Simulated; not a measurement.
Starting structure of a cell relaxation (symmetry kept):

```xyz
3
Lattice="-1.9448 1.9448 3.1958 1.9448 -1.9448 3.1958 1.9448 1.9448 -3.1958" Properties=species:S:1:pos:R:3 pbc="T T T"
Ca    0.0000    0.0000    0.0000
C     0.0000    0.0000    3.8260
C     0.0000    0.0000    2.5656
```

The calculation used DFT PBE+D3(BJ), scalar-relativistic, plane waves, PAW.

Plane waves to 420 eV, a k mesh through Γ of 10×10×10 on the computed 3-atom cell and Gaussian smearing (0.02 eV); no spin polarisation.

Task: What does it relax to?

Result: The volume decreases by 0.52 Å³/atom to 15.59 Å³/atom, and the energy falls by 3.0 meV/atom. Final structure:
```cif
data_structure
_symmetry_space_group_name_H-M 'I4/mmm'
_symmetry_Int_Tables_number 139
_cell_length_a 3.8375
_cell_length_b 3.8375
_cell_length_c 6.3533
_cell_angle_alpha 90.000
_cell_angle_beta 90.000
_cell_angle_gamma 90.000
_cell_volume 93.56
loop_
_atom_site_label
_atom_site_type_symbol
_atom_site_symmetry_multiplicity
_atom_site_Wyckoff_symbol
_atom_site_fract_x
_atom_site_fract_y
_atom_site_fract_z
_atom_site_occupancy
Ca1 Ca 2 a 0.00000 0.00000 0.00000 1
C1 C 4 e 0.50000 0.50000 0.09909 1
```

Cost: 1 run of about 0.59 core-minutes, on Arm Neoverse V1 (shared hosts).